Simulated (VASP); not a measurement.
# Si2N2O (Sinoite) (Cmc2_1) in VASP: notebook

One crystal, Si2N2O (Sinoite), is run at these levels: PBEsol; tasks: single point.

All numbers are computed with VASP 6.6.1; they aren't measurements. Logs are shortened: lines on timing, memory, paths and dates and some standing lists are left out, and cuts for length are marked.

## 1. Starting point

The structure is orthorhombic, space group Cmc2_1 (No. 36). Conventional cell: a = 8.869 Å, b = 5.493 Å, c = 4.849 Å, α = 90.00°, β = 90.00°, γ = 90.00°. Si (site symmetry 1) has 1 O at 1.65 Å and 3 N at 1.67 to 1.76 Å as nearest neighbours. O (site symmetry m) has 2 Si at 1.65 Å as nearest neighbours. N (site symmetry 1) is surrounded by 3 Si at 1.67 to 1.76 Å.

## 2. Single point, PBEsol

INCAR reads:

```
SYSTEM = Si2N2O
PREC = Accurate
ENCUT = 450
EDIFF = 1E-7
ISMEAR = 0
SIGMA = 0.1
LREAL = .False.
LASPH = .True.
NELM = 100
ALGO = Normal
ISIF = 2
LWAVE = .False.
LCHARG = .False.
GGA = PS
NBANDS = 35
ADDGRID = .False.
```

KPOINTS reads:

```
regular mesh
0
Gamma
  3 3 3
  0 0 0
```

POSCAR reads:

```
Si2N2O
1.0
    4.4345000000     -2.7465000000      0.0000000000
    4.4345000000      2.7465000000      0.0000000000
    0.0000000000      0.0000000000      4.8490000000
Si O N
4 2 4
Direct
    0.0278000000      0.3338000000      0.2310000000
    0.9722000000      0.6662000000      0.7310000000
    0.6662000000      0.9722000000      0.2310000000
    0.3338000000      0.0278000000      0.7310000000
    0.7875000000      0.2125000000      0.2700000000
    0.2125000000      0.7875000000      0.7700000000
    0.0913000000      0.3441000000      0.8760000000
    0.9087000000      0.6559000000      0.3760000000
    0.6559000000      0.9087000000      0.8760000000
    0.3441000000      0.0913000000      0.3760000000
```

Potentials or basis: VASP PAW PBE potentials, release 64 (Si, O, N).

Launch:

```sh
cat potpaw_PBE.64/Si/POTCAR potpaw_PBE.64/O/POTCAR potpaw_PBE.64/N/POTCAR > POTCAR
mpirun -np 1 vasp_std > vasp.out
```

OUTCAR:

```text
SYSTEM = Si2N2O
   PREC = Accurate
   ENCUT = 450
   EDIFF = 1E-7
   ISMEAR = 0
   LREAL = .False.
   LASPH = .True.
   NELM = 100
   ISIF = 2
   GGA = PS

 Found      8 irreducible k-points:

 Following reciprocal coordinates:
            Coordinates               Weight
  0.000000  0.000000  0.000000      1.000000
  0.333333 -0.000000  0.000000      4.000000
  0.333333  0.333333  0.000000      2.000000
 -0.333333  0.333333  0.000000      2.000000
  0.000000  0.000000  0.333333      2.000000
  0.333333 -0.000000  0.333333      8.000000
   k-points           NKPTS =      8   k-points in BZ     NKDIM =      8   number of bands    NBANDS=     35
   number of dos      NEDOS =    301   number of ions     NIONS =     10
   total plane-waves  NPLWV =  46656
   dimension x,y,z NGX =    36 NGY =   36 NGZ =   36
   dimension x,y,z NGXF=    72 NGYF=   72 NGZF=   72
   ions per type =               4   2   4
   NGX,Y,Z   is equivalent  to a cutoff of  11.47, 11.47, 12.34 a.u.
   NGXF,Y,Z  is equivalent  to a cutoff of  22.95, 22.95, 24.68 a.u.
 SYSTEM =  Si2N2O
   PREC   = accura    normal or accurate (medium, high low for compatibility)
   ISTART =      0    job   : 0-new  1-cont  2-samecut
   ICHARG =      2    charge: 1-file 2-atom 10-const
   ISPIN  =      1    spin polarized calculation?
   LNONCOLLINEAR =      F non collinear calculations
   LSORBIT =      F    spin-orbit coupling
   LASPH  =      T    aspherical Exc in radial PAW
   ENCUT  =  450.0 eV  33.07 Ry    5.75 a.u.   9.02  9.02  8.39*2*pi/ulx,y,z
   NELM   =    100;   NELMIN=  2; NELMDL= -5     # of ELM steps
   EDIFF  = 0.1E-06   stopping-criterion for ELM
   LREAL  =      F    real-space projection
   EDIFFG = 0.1E-05   stopping-criterion for IOM
   NSW    =      0    number of steps for IOM
   IBRION =     -1    ionic relax: 0-MD 1-quasi-New 2-CG
   NFREE  =      0    steps in history (QN), initial steepest desc. (CG)
   ISIF   =      2    stress and relaxation
   ISYM   =      2    0-nonsym 1-usesym 2-fastsym
   POTIM  = 0.5000    time-step for ionic-motion
   TEBEG  =    0.0;   TEEND  =   0.0 temperature during run
   PSTRESS=    0.0 pullay stress
   NELECT =      48.0000    total number of electrons
   NUPDOWN=      -1.0000    fix difference up-down
   EMIN   =  10.00;   EMAX   =-10.00  energy-range for DOS
   EFERMI =   0.00;   METHOD = LEGACY
   ISMEAR =     0;   SIGMA  =   0.10  broadening in eV -4-tet -1-fermi 0-gaus
   EFERMI_NEDOS =   21; number of points for ismear=-14 and -15
   IALGO  =     38    algorithm
   IMIX   =      4    mixing-type and parameters
     AMIX     =   0.40;   BMIX     =  1.00
     AMIX_MAG =   1.60;   BMIX_MAG =  1.00
  volume/ion in A,a.u.               =      11.81        79.71
  Fermi-wavevector in a.u.,A,eV,Ry     =   1.212606  2.291493 20.006192  1.470414
  Thomas-Fermi vector in A             =   2.348085
   LORBIT       =      0    0 simple, 1 ext, 2 COOP (PROOUT), +10 PAW based schemes
   GGA     = PS    functional components
   LHFCALC =     F    Hartree Fock is set to
   AEXX    =    0.0000 exact exchange contribution
   IVDW    =     0    specifies the selected vdW correction
   LEPSILON=     F    determine dielectric tensor
   LRPA    =     F    only Hartree local field effects (RPA)
 non-spin polarized calculation
 Gauss-broadening in eV      SIGMA  =   0.10
  energy-cutoff  :      450.00
  volume of cell :      118.12
 maximum number of plane-waves:      2581
   NGX = 19   NGY = 19   NGZ = 17

 number of electron      48.0000001 magnetization

 Free energy of the ion-electron system (eV)
  ---------------------------------------------------
  ext. energy  EPLUGINS =         0.00000000
  ---------------------------------------------------
  free energy    TOTEN  =       -84.81985752 eV

  energy without entropy =      -84.81985752  energy(sigma->0) =      -84.81985752

 E-fermi :   4.4878     XC(G=0): -10.0099

 val. band max:        3.9652670740   @ k =   0.0000   0.0000   0.0000
 cond. band min:       9.0639113006   @ k =   0.0000   0.0000   0.0000
 fundamental gap:      5.0986442267
 Fermi energy:         4.4877592422

 k-point     1 :       0.0000    0.0000    0.0000
  band No.  band energies     occupation
      1     -15.0656      2.00000
      2     -14.4485      2.00000
      3     -12.2878      2.00000
      4     -10.5652      2.00000
      5     -10.5302      2.00000
      6     -10.4079      2.00000
[... 27 lines left out ...]
     34      13.3748      0.00000
     35      14.0335      0.00000

 k-point     2 :       0.3333   -0.0000    0.0000
  band No.  band energies     occupation
      1     -14.8908      2.00000
      2     -14.4780      2.00000
      3     -12.2652      2.00000
      4     -11.6488      2.00000
      5     -10.2631      2.00000
      6     -10.0207      2.00000
[... 27 lines left out ...]
     34      13.5430      0.00000
     35      13.9599      0.00000

 k-point     3 :       0.3333    0.3333    0.0000
  band No.  band energies     occupation
      1     -14.7862      2.00000
      2     -14.4623      2.00000
      3     -12.8957      2.00000
      4     -10.5303      2.00000
      5     -10.5225      2.00000
      6     -10.3768      2.00000
[... 27 lines left out ...]
     34      13.7213      0.00000
     35      13.8381      0.00000

 k-point     4 :      -0.3333    0.3333    0.0000
  band No.  band energies     occupation
      1     -14.7347      2.00000
      2     -14.4746      2.00000
      3     -12.7600      2.00000
      4     -11.3891      2.00000
      5     -10.2840      2.00000
      6     -10.0602      2.00000
[... 27 lines left out ...]
     34      13.7623      0.00000
     35      13.8653      0.00000

 k-point     5 :       0.0000    0.0000    0.3333
  band No.  band energies     occupation
      1     -14.8865      2.00000
      2     -14.5761      2.00000
      3     -12.0016      2.00000
      4     -11.1308      2.00000
      5     -10.4690      2.00000
      6     -10.4505      2.00000
[... 27 lines left out ...]
     34      13.9140      0.00000
     35      14.0674      0.00000

 k-point     6 :       0.3333   -0.0000    0.3333
  band No.  band energies     occupation
      1     -14.7624      2.00000
      2     -14.5551      2.00000
      3     -11.9297      2.00000
      4     -11.3416      2.00000
      5     -10.9495      2.00000
      6     -10.4989      2.00000
[... 27 lines left out ...]
     34      13.7296      0.00000
     35      14.2764      0.00000

 [... further k-points ...]

------------------------ aborting loop because EDIFF is reached ----------------------------------------

  FORCE on cell =-STRESS in cart. coord.  units (eV):
  Direction    XX          YY          ZZ          XY          YZ          ZX
  --------------------------------------------------------------------------------------
  -------------------------------------------------------------------------------------
  Total       -0.1049478      5.5906897      0.0477474      0.0000000      0.0000000      0.0000000
  in kB       -1.4235652     75.8349709      0.6476696      0.0000000      0.0000000      0.0000000
  external PRESSURE =      25.0196918 kB  Pullay stress =       0.0000000 kB

 VOLUME and BASIS-vectors are now :
 -----------------------------------------------------------------------------
  energy-cutoff  :      450.00
  volume of cell :      118.12
      direct lattice vectors                 reciprocal lattice vectors
     4.434500000 -2.746500000  0.000000000     0.112752283 -0.182049882  0.000000000
     4.434500000  2.746500000  0.000000000     0.112752283  0.182049882  0.000000000
     0.000000000  0.000000000  4.849000000     0.000000000  0.000000000  0.206228088

 POSITION                                       TOTAL-FORCE (eV/Angst)
 -----------------------------------------------------------------------------------
      1.60352      0.84043      1.12012        -1.688421     -0.759201     -1.258387
      7.26548     -0.84043      3.54462         1.688421      0.759201     -1.258387
      7.26548      0.84043      1.12012         1.688421     -0.759201     -1.258387
      1.60352     -0.84043      3.54462        -1.688421      0.759201     -1.258387
      4.43450     -1.57924      1.30923        -0.000000     -0.109164      0.135902
      4.43450      1.57924      3.73373        -0.000000      0.109164      0.135902
      1.93078      0.69432      4.24772        -0.539994     -0.749370      1.190436
      6.93822     -0.69432      1.82322         0.539994      0.749370      1.190436
      6.93822      0.69432      4.24772         0.539994     -0.749370      1.190436
      1.93078     -0.69432      1.82322        -0.539994      0.749370      1.190436
 -----------------------------------------------------------------------------------
    total drift:                               -0.000001     -0.000000     -0.000150

  FREE ENERGIE OF THE ION-ELECTRON SYSTEM (eV)
  ---------------------------------------------------
  free  energy   TOTEN  =       -84.8198575167 eV

  energy  without entropy=      -84.8198575167  energy(sigma->0) =      -84.81985752
```

OSZICAR:

```text
N       E                     dE             d eps       ncg     rms          rms(c)
DAV:   1     0.212843028780E+03    0.21284E+03   -0.21916E+04   560   0.112E+03
DAV:   2    -0.800730513877E+02   -0.29292E+03   -0.28236E+03   740   0.267E+02
DAV:   3    -0.958635931847E+02   -0.15791E+02   -0.15719E+02   720   0.655E+01
DAV:   4    -0.960686791132E+02   -0.20509E+00   -0.20472E+00   704   0.829E+00
DAV:   5    -0.960727360925E+02   -0.40570E-02   -0.40542E-02   717   0.112E+00    0.254E+01
DAV:   6    -0.850429307117E+02    0.11030E+02   -0.36210E+01   666   0.280E+01    0.122E+01
DAV:   7    -0.848861636818E+02    0.15677E+00   -0.18366E+00   728   0.626E+00    0.520E+00
DAV:   8    -0.848224140707E+02    0.63750E-01   -0.97941E-02   672   0.178E+00    0.194E+00
DAV:   9    -0.848177503978E+02    0.46637E-02   -0.26742E-02   640   0.998E-01    0.309E-01
DAV:  10    -0.848188717218E+02   -0.11213E-02   -0.22374E-03   760   0.309E-01    0.162E-01
DAV:  11    -0.848196524866E+02   -0.78076E-03   -0.59128E-04   648   0.134E-01    0.617E-02
DAV:  12    -0.848198398575E+02   -0.18737E-03   -0.19773E-04   680   0.692E-02    0.107E-02
DAV:  13    -0.848198545178E+02   -0.14660E-04   -0.20770E-05   720   0.313E-02    0.757E-03
DAV:  14    -0.848198575093E+02   -0.29915E-05   -0.74785E-06   632   0.144E-02    0.346E-03
DAV:  15    -0.848198575252E+02   -0.15883E-07   -0.19746E-06   736   0.842E-03    0.257E-03
DAV:  16    -0.848198575167E+02    0.84301E-08   -0.36170E-07   664   0.386E-03
   1 F= -.84819858E+02 E0= -.84819858E+02  d E =-.293727E-14
```

stdout:

```text
POSCAR found type information on POSCAR SiO N
 POSCAR found :  3 types and      10 ions
 scaLAPACK will be used
 -----------------------------------------------------------------------------
|                                                                             |
|                                                                             |
|     You enforced a specific xc type in the INCAR file but a different       |
|     I HOPE YOU KNOW WHAT YOU ARE DOING!                                     |
|                                                                             |
 -----------------------------------------------------------------------------

 LDA part: xc-table for (Slater+PW92), standard interpolation
 POSCAR, INCAR and KPOINTS ok, starting setup
 FFT: planning ... GRIDC
 FFT: planning ... GRID_SOFT
 FFT: planning ... GRID
 WAVECAR not read
 entering main loop
```

Wall time 21 s (1 thread of Intel Xeon Platinum 8488C (Sapphire Rapids), shared host); peak memory 0.2 GiB.

The run converged, but some of its settings lie outside the range that counts as converged, so its numbers aren't taken as properties of the crystal.

What came out:

| Property | Result |
| --- | --- |
| Free energy | -84.8199 eV |
| Largest force | 2.238 eV/Å |
| Band gap on the k mesh | 5.10 eV, direct |

Caveat: the k mesh is coarse (spacing up to 0.45 Å⁻¹), so the values aren't converged; the cutoff is under 1.25 times the usual one of these potentials, so pressure, stress and relaxed cells hold a basis-set (Pulay) error; the PAW data sets were made with another functional, which shifts forces and pressure a little.

## 3. Single point, PBEsol

INCAR, as its differences from that of step 2:

```diff
@@ -1,3 +1,3 @@
 SYSTEM = Si2N2O
-PREC = Accurate
+PREC = Low
 ENCUT = 450
@@ -5,3 +5,3 @@
 ISMEAR = 0
-SIGMA = 0.1
+SIGMA = 0.05
 LREAL = .False.
```

KPOINTS is that of step 2.

POSCAR is that of step 2.

Potentials or basis: VASP PAW PBE potentials, release 64 (Si, O, N).

Launch:

```sh
cat potpaw_PBE.64/Si/POTCAR potpaw_PBE.64/O/POTCAR potpaw_PBE.64/N/POTCAR > POTCAR
mpirun -np 1 vasp_std > vasp.out
```

Run time: 14 s. Hardware: 1 thread of Intel Xeon Platinum 8488C (Sapphire Rapids), shared host; peak memory 0.13 GiB.

The run converged, but some of its settings lie outside the range that counts as converged, so its numbers aren't taken as properties of the crystal.

What came out:

| Property | Result |
| --- | --- |
| Free energy | -84.8263 eV |
| Largest force | 2.236 eV/Å |
| Band gap on the k mesh | 5.10 eV, direct |

Caveat: the k mesh is coarse (spacing up to 0.45 Å⁻¹), so the values aren't converged; the cutoff is under 1.25 times the usual one of these potentials, so pressure, stress and relaxed cells hold a basis-set (Pulay) error; the PAW data sets were made with another functional, which shifts forces and pressure a little.
